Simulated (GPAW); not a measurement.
Set up this calculation in GPAW 26.7.0, as an ASE script.

* Task: single point
* Functional: PBEsol
* Potentials or basis: PAW data sets generated in the run's folder for this functional
* Cutoff: 600 eV
* Basis: pw
* k mesh: 5 × 5 × 3
* Occupations: fermi-dirac, width 0.05 eV
* Spin: collinear spin, ferromagnetic start
* Starting moments: [0.0, 0.0, 0.0, 0.0, 4.0, 4.0] μB
* Maxiter: 150

MnI2:

```
I Mn
1.0
     8.32000    0.00000    0.00000
    -2.08000    3.60267    0.00000
     0.00000    0.00000    6.82000
I Mn
4 2
Direct
  0.33333 0.33333 0.75000
  0.83333 0.33333 0.75000
  0.16667 0.66667 0.25000
  0.66667 0.66667 0.25000
  0.00000 0.00000 0.00000
  0.50000 0.00000 0.00000
```

One way to write it, as run:

run.py

```python
from ase import Atoms
from ase.dft.bandgap import bandgap
from ase.io import write
from ase.units import GPa
from gpaw import GPAW, PW, setup_paths

setup_paths.insert(0, '.')

atoms = Atoms(['I', 'I', 'I', 'I', 'Mn', 'Mn'],
              cell=[[8.32, 0.0, 0.0],
                    [-2.08, 3.6026656797, 0.0],
                    [0.0, 0.0, 6.82]],
              scaled_positions=[[0.3333333333, 0.3333333333, 0.75],
                                [0.8333333333, 0.3333333333, 0.75],
                                [0.1666666666, 0.6666666667, 0.25],
                                [0.6666666666, 0.6666666667, 0.25],
                                [0.0, 0.0, 0.0],
                                [0.5, 0.0, 0.0]],
              pbc=True)
atoms.set_initial_magnetic_moments([0.0, 0.0, 0.0, 0.0, 4.0, 4.0])

calc = GPAW(mode=PW(600),
            xc='PBEsol',
            kpts={'size': (5, 5, 3), 'gamma': True},
            occupations={'name': 'fermi-dirac', 'width': 0.05},
            nbands=50,
            convergence={'density': 1e-05, 'energy': 1e-05},
            maxiter=150,
            txt='gpaw.txt')
atoms.calc = calc
energy = atoms.get_potential_energy()
forces = atoms.get_forces()
stress = atoms.get_stress()
calc.write('gs.gpw')
write('result.traj', atoms)
print(f'Energy: {energy:.6f} eV')
print('Forces (eV/A):')
print(forces.round(4))
print('Stress (GPa):', (stress / GPa).round(3))
print('Moments:', calc.get_magnetic_moments().round(3))
print('Fermi level:', round(calc.get_fermi_level(), 4), 'eV')
print(f'Gap: {bandgap(calc)[0]:.4f} eV, direct: {bandgap(calc, direct=True)[0]:.4f} eV')
```

Potentials or basis: PAW data sets generated in the run's folder for this functional, pw.

The run is started by

```sh
$ gpaw-setup -f PBEsol I Mn
$ OMP_NUM_THREADS=1 python run.py
```

It gave:

```
Pressure               : -2.4 GPa
Largest force          : 0.515 eV/Å
Band gap on the k mesh : 1.12 eV
Net moment             : 10.00 μB per cell
Site moments           : I +0.08; Mn +4.28 μB
```

Caveat: spin-orbit coupling is left out, which moves the levels of the heavy elements; an odd mesh through Γ misses points on the zone boundary, where band edges often lie; the cell's inner coordinates are idealised or old, which leaves forces on the atoms; this functional lacks dispersion, which binds the layers, so the pressure and a relaxed spacing across them are unreliable.

Run time: 9.4 min on 1 thread of Arm Neoverse V1, with other jobs on the host, peak memory 0.73 GiB.
